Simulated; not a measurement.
## HfRu: a vibration from a frozen displacement

Level of theory: DFT r2SCAN, scalar-relativistic, plane waves, PAW. Cutoff 500 eV, Γ-centred 14×14×14 k-points, Gaussian smearing of 0.15 eV. Spin–orbit coupling is left out, which matters for the heavy elements here. No spin polarisation. Energies are free energies at this smearing, counted from the undisturbed cell; pressure is positive in compression.

Zero of the scan (as given, not relaxed at this level; it stands at 1.1 GPa, and it needn't be the usual structure):

```
Hf Ru
1.0
     3.22500    0.00000    0.00000
     0.00000    3.22500    0.00000
     0.00000    0.00000    3.22500
Hf Ru
1 1
Direct
  0.00000 0.00000 0.00000
  0.50000 0.50000 0.50000
```

Every Hf atom is moved by x along the Cartesian unit vector (0.577, 0.577, 0.577); the cell and all other atoms stay fixed. The cell's volume is 33.54 Å³; the moved atoms weigh 178.490 u together and the others 101.070 u. Some rows repeat others by symmetry and weren't run.

```csv
x (Å),ΔE (meV/cell),total force on the moved atoms along the move (eV/Å),pressure (GPa)
-0.5000,997.27,4.8478,17.9192
-0.4375,726.48,3.8441,13.8227
-0.3750,513.56,2.9937,10.4422
-0.3125,348.82,2.3125,7.6359
-0.2500,220.89,1.7975,5.2338
-0.1875,123.24,1.3304,3.3741
-0.1250,54.38,0.8756,2.0903
-0.0625,13.53,0.4337,1.3384
0.0000,0.00,0.0000,1.0881
0.0625,13.53,-0.4337,1.3384
0.1250,54.38,-0.8756,2.0903
0.1875,123.24,-1.3304,3.3741
0.2500,220.89,-1.7975,5.2338
0.3125,348.82,-2.3125,7.6359
0.3750,513.56,-2.9937,10.4422
0.4375,726.48,-3.8441,13.8227
0.5000,997.27,-4.8478,17.9192
```

Q: What frequency belongs to this motion?

A: The force constant is k = −dF/dx = 6.939 eV/Å², from the parabola through x = -0.0625, 0 and 0.0625. In every cell the moved atoms swing against the rest, so the mass is μ = m₁m₂/(m₁ + m₂) = 64.530 u, and ν̃ = 521.5 cm⁻¹ × √(|k|/μ) = 171 cm⁻¹, at this cell's pressure of 1.1 GPa. To first order in x, and within 1 %, the force on every atom lies along the move and, within each of the two groups, in proportion to the atom's mass, so this is itself a mode at the zone centre of this cell.

Q: How far does the harmonic law reach?

A: At x = -0.500 Å, kx²/2 = 867.41 meV against the computed 997.27 meV (+15.0 %): the well stiffens in this direction at large amplitude.

Q: The pressure changes with x². What does that say about the frequency under compression?

A: With E = k(V)x²/2, k ∝ V^(−2γ) and x scaling with the cell as V^(1/3), P − P0 = −∂E/∂V = (2γ − 2/3) ΔE/V. At x = 0.1250 Å, V(P − P0) = 33.54 × 1.00216 / 160.2 eV = 209.81 meV and ΔE = 54.38 meV, so γ = 1/3 + V(P − P0)/(2ΔE) = 2.26. This is the Grüneisen parameter of the motion under uniform scaling of the cell: shrinking the cell evenly by 1 % in volume raises the frequency by about 2.26 %.

In a metal these slopes depend on the k mesh and the smearing.

Time and hardware: 9 of the runs behind this (r2SCAN single point; inputs of 2 atoms) took 5.3 to 31 s of wall time each (median 20 s), on one thread of Intel Xeon 6975P-C (Granite Rapids). Launch command: `dft run input.yaml --threads 1 --pin off --max-ram 2560MiB --backend cpu --events-out ev --progress --plain --runs-dir out`. The hosts were shared, and the program was a development build.
